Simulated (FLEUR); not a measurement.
# CuO: equation of state with PBEsol

CuO:

```xyz
6
Lattice="4.1609 0.0000 0.0000 0.0000 4.1609 0.0000 0.0000 0.0000 3.8876" Properties=species:S:1:pos:R:3 pbc="T T T"
Cu    2.0805    0.0000    1.9438
Cu    0.0000    2.0805    1.9438
Cu    0.0000    0.0000    0.0000
O     0.0000    0.0000    1.9438
O     2.0805    0.0000    0.0000
O     0.0000    2.0805    0.0000
```

Measurements of this composition are mostly on another form, of space group No. 15.

```
Program                  : FLEUR MaX-R8.1 (later development tree)
Task                     : equation of state
Functional               : PBEsol
Potentials or basis      : all-electron
Basis                    : FLAPW
Kmax                     : 5.24 1/bohr
k mesh                   : 7 × 7 × 7
Occupations              : fermi-dirac, width 0.05 eV
Spin                     : no spin polarisation
Gmax                     : 16.2 1/bohr
Muffin-tin radii         : Cu 1.87, O 1.43 bohr
lmax                     : Cu 8, O 8
lnonsphr                 : Cu 8, O 8
Local orbitals a species : Cu 5, O 3
```

```
Equilibrium volume                        : 10.81 Å³/atom
Bulk modulus at fixed shape and positions : 163 GPa
Pressure derivative of the bulk modulus   : 4.6 (rough: it moves with the points fitted)
```

Energy against volume, from the lowest point:
| volume (Å³/atom) | energy (meV/atom) |
| --- | --- |
| 10.545 | 3.37 |
| 10.769 | 0.00 |
| 11.218 | 7.29 |
| 11.667 | 29.85 |
| 11.891 | 45.91 |

Caveat: the cell was scaled at fixed shape and fractional positions, which overstates the stiffness of a crystal with free parameters, most of all of layers and chains; the run has no spin polarisation.
